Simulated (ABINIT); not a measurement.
# Mo (Im-3m) in ABINIT: a series of runs, part 2 of 2

ABINIT 10.8.3 (patched build).

**3. Equation of state, PBEsol+D3(BJ)**

Input file run.py:

```python
import json, os
import numpy as np
from ase.eos import EquationOfState
from ase.units import GPa
from ase.calculators.mixing import SumCalculator
from dftd3.ase import DFTD3
from ase.calculators.abinit import Abinit, AbinitProfile
from ase import Atoms

atoms = Atoms(['Mo'],
              cell=[[-1.5838089719, 1.5838089719, 1.5838089719], [1.5838089719, -1.5838089719, 1.5838089719], [1.5838089719, 1.5838089719, -1.5838089719]],
              scaled_positions=[[0.0, 0.0, 0.0]],
              pbc=True)

profile = AbinitProfile(command='abinit', pp_paths=[os.path.abspath('pseudos')])
params = dict(
    pps='pawxml', xc='PBE',
    ecut=408.1708,
    pawecutdg=816.3416,
    kptopt=1,
    ngkpt=[12, 12, 12],
    nshiftk=1,
    shiftk=[0.0, 0.0, 0.0],
    ixc=-116133,
    nband=11,
    occopt=3,
    tsmear=0.05,
    nstep=100,
    tolvrs=1e-09,
    prtwf=0,
    prtden=0,
)

cell0 = atoms.cell.copy()
volumes, energies = [], []
for i, x in enumerate([0.94, 0.96, 0.98, 1.0, 1.02, 1.04, 1.06]):
    atoms.set_cell(cell0 * x ** (1 / 3), scale_atoms=True)
    atoms.calc = SumCalculator([Abinit(profile=profile, directory=f'v{i}', **params), DFTD3(method='pbesol', damping='d3bj')])
    volumes.append(atoms.get_volume() / len(atoms))
    dft, disp = atoms.calc.mixer.calcs
    energies.append((dft.get_property('free_energy', atoms) + disp.get_property('energy', atoms)) / len(atoms))
    print(f'{x:5.2f} {volumes[-1]:10.5f} A^3/atom {energies[-1]:14.6f} eV/atom', flush=True)
    json.dump(dict(volumes=volumes, energies=energies), open('results.json', 'w'))
v0, e0, b0 = EquationOfState(volumes, energies, eos='birchmurnaghan').fit()
print(f'V0 {v0:.4f} A^3/atom  E0 {e0:.6f} eV/atom  B0 {b0 / GPa:.2f} GPa')
```

Potentials or basis: JTH PAW PBE v2.0.

The run is started by

```sh
$ python run.py
```

The log of the run:

```text
0.94   14.93813 A^3/atom   -1874.013407 eV/atom
 0.96   15.25596 A^3/atom   -1874.008153 eV/atom
 0.98   15.57380 A^3/atom   -1873.991356 eV/atom
 1.00   15.89163 A^3/atom   -1873.964852 eV/atom
 1.02   16.20946 A^3/atom   -1873.928077 eV/atom
 1.04   16.52729 A^3/atom   -1873.883501 eV/atom
 1.06   16.84513 A^3/atom   -1873.832549 eV/atom
V0 14.9711 A^3/atom  E0 -1874.013392 eV/atom  B0 312.06 GPa
```

abinit.in:

```text
ecut 408.1708 eV
ixc -116133
kptopt 1
natom 1
nband 11
ngkpt
12 12 12
nshiftk 1
nsppol 1
nstep 100
occopt 3
pawecutdg 816.3416 eV
prtden 0
prtwf 0
shiftk
0.0 0.0 0.0
tolvrs 1e-09
tsmear 0.05 eV
#Definition of the unit cell
acell
1.00000000000000 1.00000000000000 1.00000000000000 Angstrom
rprim
-1.61487193601659 1.61487193601659 1.61487193601659
1.61487193601659 -1.61487193601659 1.61487193601659
1.61487193601659 1.61487193601659 -1.61487193601659
chkprim 0 # Allow non-primitive cells
#Definition of the atom types
ntypat 1
znucl 42
#Enumerate different atomic species
typat
 1
pseudos "./pseudos/Mo.GGA_PBE-JTH.xml"
#Definition of the atoms
xcart
0.00000000000000 0.00000000000000 0.00000000000000
chkexit 1 # abinit.exit file in the running directory terminates after the current SCF
```

abinit.abo:

```text
.Version 10.8.3 of ABINIT
 Symmetries : space group Im -3 m (#229); Bravais cI (body-center cubic)
================================================================================
 Values of the parameters that define the memory need of the present run
     intxc =       0    ionmov =       0      iscf =      17    lmnmax =      18
     lnmax =       6     mgfft =      20  mpssoang =       3    mqgrid =    3001
     natom =       1  nloc_mem =       2    nspden =       1   nspinor =       1
    nsppol =       1      nsym =      48    n1xccc =       1    ntypat =       1
    occopt =       3   xclevel =       2
       mpw =         327          nfft =        8000          nkpt =          72
 PAW method is used; the additional fine FFT grid is defined by:
   mgfftf=        30    nfftf =     27000
================================================================================
================================================================================

--------------------------------------------------------------------------------
------------- Echo of variables that govern the present computation ------------
--------------------------------------------------------------------------------
 -outvars: echo values of preprocessed input variables --------
            acell      1.8897261259E+00  1.8897261259E+00  1.8897261259E+00 Bohr
              amu      9.59400000E+01
          chkexit           1
          chkprim           0
             ecut      1.50000002E+01 Hartree
                       outvar_i_n : Printing only first  50 k-points.
              ixc     -116133
                       outvar_i_n : Printing only first  50 k-points.
         kptrlatt       12    0    0      0   12    0      0    0   12
          kptrlen      6.34276802E+01
            natom           1
            nband          11
            ngfft          20      20      20
          ngfftdg          30      30      30
             nkpt          72
            nstep         100
             nsym          48
           ntypat           1
                       prtocc : prtvol=0, do not print more k-points.
           occopt           3
        pawecutdg      3.00000005E+01 Hartree
         pawxcdev           0
           prtden           0
            prtwf           0
            rprim     -1.6148719360E+00  1.6148719360E+00  1.6148719360E+00
                       1.6148719360E+00 -1.6148719360E+00  1.6148719360E+00
                       1.6148719360E+00  1.6148719360E+00 -1.6148719360E+00
          spgroup         229
           tolvrs      1.00000000E-09
           tsmear      1.83746611E-03 Hartree
            typat      1
           useylm           1
                       outvars : Printing only first  50 k-points.
            znucl       42.00000

================================================================================

 chkinp: Checking input parameters for consistency.

================================================================================
[... 99 lines left out ...]
    1        2.20740         11.20519888

================================================================================

 ----iterations are completed or convergence reached----

 Mean square residual over all n,k,spin=   15.270E-07; max=  59.625E-05
 reduced coordinates (array xred) for    1 atoms
       0.000000000000      0.000000000000      0.000000000000
 rms dE/dt=  0.0000E+00; max dE/dt=  0.0000E+00; dE/dt below (all hartree)
    1       0.000000000000      0.000000000000      0.000000000000

 cartesian coordinates (angstrom) at end:
    1      0.00000000000000     0.00000000000000     0.00000000000000

 cartesian forces (hartree/bohr) at end:
    1     -0.00000000000000    -0.00000000000000    -0.00000000000000
 frms,max,avg= 0.0000000E+00 0.0000000E+00   0.000E+00  0.000E+00  0.000E+00 h/b

 cartesian forces (eV/Angstrom) at end:
    1     -0.00000000000000    -0.00000000000000    -0.00000000000000
 frms,max,avg= 0.0000000E+00 0.0000000E+00   0.000E+00  0.000E+00  0.000E+00 e/A
 length scales=  1.889726125908  1.889726125908  1.889726125908 bohr
              =  1.000000000000  1.000000000000  1.000000000000 angstroms
 Fermi (or HOMO) energy (hartree) =   0.45206   Average Vxc (hartree)=  -0.45668
 Eigenvalues (hartree) for nkpt=  72  k points:
 kpt#   1, nband= 11, wtk=  0.00058, kpt=  0.0000  0.0000  0.0000 (reduced coord)
  -1.79599   -0.81948   -0.81948   -0.81948    0.19534    0.40848    0.40848    0.40848
   0.50903    0.50903    0.99910
      occupation numbers for kpt#   1
   2.00000    2.00000    2.00000    2.00000    2.00000    2.00000    2.00000    2.00000
   0.00000    0.00000    0.00000
 prteigrs : prtvol=0 or 1, do not print more k-points.

--- !EnergyTerms
iteration_state     : {dtset: 1, }
comment             : Components of total free energy in Hartree
kinetic             :  9.53479824032811E+00
hartree             :  1.07502705335960E+01
xc                  : -3.79961189518056E+00
Ewald energy        : -5.84344608117358E+01
psp_core            :  3.41231306218614E+00
local_psp           : -3.87736654687236E+01
PAW spherical_terms :  8.47238691101279E+00
internal            : -6.88379694285169E+01
'-kT*entropy'       : -9.96841015048917E-05
total_energy        : -6.88380691126184E+01
total_energy_eV     : -1.87317928705099E+03
...

--- !EnergyTermsDC
iteration_state     : {dtset: 1, }
comment             : '"Double-counting" decomposition of free energy'
band_energy         : -6.47471436462352E+00
Ewald energy        : -5.84344608117358E+01
psp_core            :  3.41231306218614E+00
xc_dc               : -9.58167348336390E+00
PAW spherical_terms :  2.24058382683567E+00
internal            : -6.88379517707014E+01
'-kT*entropy'       : -9.96841015048917E-05
total_energy_dc     : -6.88380514548029E+01
total_energy_dc_eV  : -1.87317880655736E+03
...

--- !EnergyTermsWithPAWCore
iteration_state     : {dtset: 1, }
comment             : 'Components of total free energy, including PAW core contributions'
Total energy        : -4.04687017667665E+03
Total energy DC     : -4.04687015901884E+03
Total energy (eV)   : -1.10120947464890E+05
Total energy DC (eV): -1.10120946984396E+05
...

 Cartesian components of stress tensor (hartree/bohr^3)
  sigma(1 1)=  7.29285397E-04  sigma(3 2)=  0.00000000E+00
  sigma(2 2)=  7.29285397E-04  sigma(3 1)=  0.00000000E+00
  sigma(3 3)=  7.29285397E-04  sigma(2 1)=  0.00000000E+00

-Cartesian components of stress tensor (GPa)         [Pressure= -2.1456E+01 GPa]
- sigma(1 1)=  2.14563171E+01  sigma(3 2)=  0.00000000E+00
- sigma(2 2)=  2.14563171E+01  sigma(3 1)=  0.00000000E+00
- sigma(3 3)=  2.14563171E+01  sigma(2 1)=  0.00000000E+00

== END DATASET(S) ==============================================================
================================================================================

 -outvars: echo values of variables after computation  --------
            acell      1.8897261259E+00  1.8897261259E+00  1.8897261259E+00 Bohr
           etotal     -6.8838051455E+01
            fcart     -0.0000000000E+00 -0.0000000000E+00 -0.0000000000E+00
            rprim     -1.6148719360E+00  1.6148719360E+00  1.6148719360E+00
                       1.6148719360E+00 -1.6148719360E+00  1.6148719360E+00
                       1.6148719360E+00  1.6148719360E+00 -1.6148719360E+00
           strten      7.2928539673E-04  7.2928539673E-04  7.2928539673E-04
                       0.0000000000E+00  0.0000000000E+00  0.0000000000E+00
 Calculation completed.
```

Hardware: 1 thread of Arm Neoverse V1, shared host.

Results:

```yaml
Equilibrium_volume: "14.97 Å³/atom (rough: see the caveat)"
Bulk_modulus: 312 GPa (rough)
```

Energy against volume, from the lowest point:
```tsv
volume (Å³/atom)	energy (meV/atom)
14.938	0.00
15.256	5.25
15.574	22.05
15.892	48.55
16.209	85.33
16.527	129.91
16.845	180.86
```

Caveat: pressures at fixed basis lie under the slope of the energies; the minimum lies near or beyond the end of the volumes run; the log and the count of SCF iterations are those of the last ABINIT call alone; the PAW data sets were made with another functional, which shifts forces and pressure a little.

**4. Equation of state, PW91+D3(BJ)**

run.py, as its differences from that of step 3:

```diff
@@ -23,3 +23,3 @@
     shiftk=[0.0, 0.0, 0.0],
-    ixc=-116133,
+    ixc=-109134,
     nband=11,
@@ -37,3 +37,3 @@
     atoms.set_cell(cell0 * x ** (1 / 3), scale_atoms=True)
-    atoms.calc = SumCalculator([Abinit(profile=profile, directory=f'v{i}', **params), DFTD3(method='pbesol', damping='d3bj')])
+    atoms.calc = SumCalculator([Abinit(profile=profile, directory=f'v{i}', **params), DFTD3(method='pw91', damping='d3bj')])
     volumes.append(atoms.get_volume() / len(atoms))
```

The run is started by

```sh
$ python run.py
```

It converged, with:

| Quantity | Value |
| --- | --- |
| Equilibrium volume | 15.53 Å³/atom |
| Bulk modulus | 273 GPa |
| Pressure derivative of the bulk modulus | 4.4 (rough: it moves with the points fitted) |

Energy against volume, from the lowest point:
```tsv
volume (Å³/atom)	energy (meV/atom)
14.938	20.68
15.256	4.39
15.574	0.00
15.892	6.55
16.209	23.25
16.527	48.45
16.845	81.47
```

Caveat: pressures at fixed basis lie under the slope of the energies; the log and the count of SCF iterations are those of the last ABINIT call alone; the PAW data sets were made with another functional, which shifts forces and pressure a little.

**5. Equation of state, BLYP+D2**

Input file run.abi:

```
ndtset 7
getwfk -1
scalecart1 3*0.9795861087
scalecart2 3*0.9864848297
scalecart3 3*0.9932883884
scalecart4 3*1.0000000000
scalecart5 3*1.0066227096
scalecart6 3*1.0131594038
scalecart7 3*1.0196128224

pp_dirpath "./"
pseudos "Mo.GGA_PBE-JTH.xml"

acell 3*1.0
rprim
    -2.9929651906     2.9929651906     2.9929651906
     2.9929651906    -2.9929651906     2.9929651906
     2.9929651906     2.9929651906    -2.9929651906
ntypat 1
znucl 42
natom 1
typat 1
xred
     0.0000000000     0.0000000000     0.0000000000

ecut 408.170794 eV
pawecutdg 30.0

kptopt 1
ngkpt 12 12 12
nshiftk 1
shiftk 0.0 0.0 0.0

ixc -106131
vdw_xc 5

nband 11
occopt 3
tsmear 0.05 eV

nstep 100
tolvrs 1.0e-9

iomode 3
prtwf 1
prtden 0
prteig 0
prtebands 0
```

The run is started by

```sh
$ abinit run.abi > log 2>&1
```

The run converged. Its results:

- Equilibrium volume: 16.36 Å³/atom
- Bulk modulus: 214 GPa
- Pressure derivative of the bulk modulus: 4.0

Energy against volume, from the lowest point:
```
volume (Å³/atom)  energy (meV/atom)
          14.938              95.40
          15.256              55.24
          15.574              26.61
          15.892               8.51
          16.209               0.00
          16.527               0.22
          16.845               8.15
```

Caveat: pressures at fixed basis lie under the slope of the energies; the PAW data sets were made with another functional, which shifts forces and pressure a little.

**6. The runs side by side**

| level | dispersion computed by | V0 of scaled cells (Å³/atom) | B0 (GPa) |
| --- | --- | --- | --- |
| SOGGA | - | 15.25 | 293 |
| PBEsol+D3(BJ) | simple-dftd3 1.7.0 | - | - |
| PW91+D3(BJ) | simple-dftd3 1.7.0 | 15.53 | 273 |
| BLYP+D2 | - | 16.36 | 214 |

Alike in all rows: task equation of state; potentials or basis JTH PAW PBE v2.0; no spin polarisation; cell as given; k mesh 12 × 12 × 12; cutoff (eV) 408; smearing fermi-dirac 0.05 eV.

Caveats: pressures at fixed basis lie under the slope of the energies; the PAW data sets were made with another functional, which shifts forces and pressure a little; the minimum lies near or beyond the end of the volumes run (some runs).

Absolute energies hang on the potentials; compare differences alone.
